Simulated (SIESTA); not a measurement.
The system is CuO (Tenorite).

```
Cu O
1.0
     2.34185   -1.71130    0.00000
     2.34185    1.71130    0.00000
    -0.85003    0.00000    5.05787
Cu O
2 2
Direct
  0.50000 0.00000 0.50000
  0.00000 0.50000 0.00000
  0.41840 0.58160 0.75000
  0.58160 0.41840 0.25000
```

Program: SIESTA 5.4.2. Alike in all runs: task band structure; no spin polarisation; cell as given; k mesh 10 × 10 × 5; smearing fermi-dirac 0.05 eV; grid cutoff 800 Ry; energy shift 0.003 Ry.

Q: Order these runs on this cell by their pressure, lowest first.
A. level vdW-DF-cx; potentials or basis PseudoDojo 0.4 standard (PBE files), DZP (energy shift 0.003 Ry; two zetas on semicore shells)
B. level BLYP; potentials or basis PseudoDojo 0.4 standard (PBE files), DZP (energy shift 0.003 Ry; two zetas on semicore shells)
C. level AM05; potentials or basis PseudoDojo 0.4 standard (PBEsol files), DZP (energy shift 0.003 Ry; two zetas on semicore shells)

A: C (-1.3 GPa), A (0.9 GPa), B (13.6 GPa).

Caveats: short orbitals over semicore shells can move pressures by several GPa; the potentials were made for another functional, which shifts forces and pressure; the basis of atomic orbitals isn't converged, which shifts pressures, moduli and gaps; the run has no spin polarisation.

Runs at the PBE level aren't shown here.

Wall-clock times with 4 atoms in the input: AM05 band structure, 2.2 min; BLYP band structure, 2.5 min; vdW-DF-cx band structure, 3.5 min. They ran on one thread of Intel Xeon at 2.5 GHz (Skylake/Cascade Lake). Launch command: `siesta < CuO.fdf > CuO.out 2>&1`. Each time covers all that its run computed. The hosts were shared with other jobs, which can slow a run.
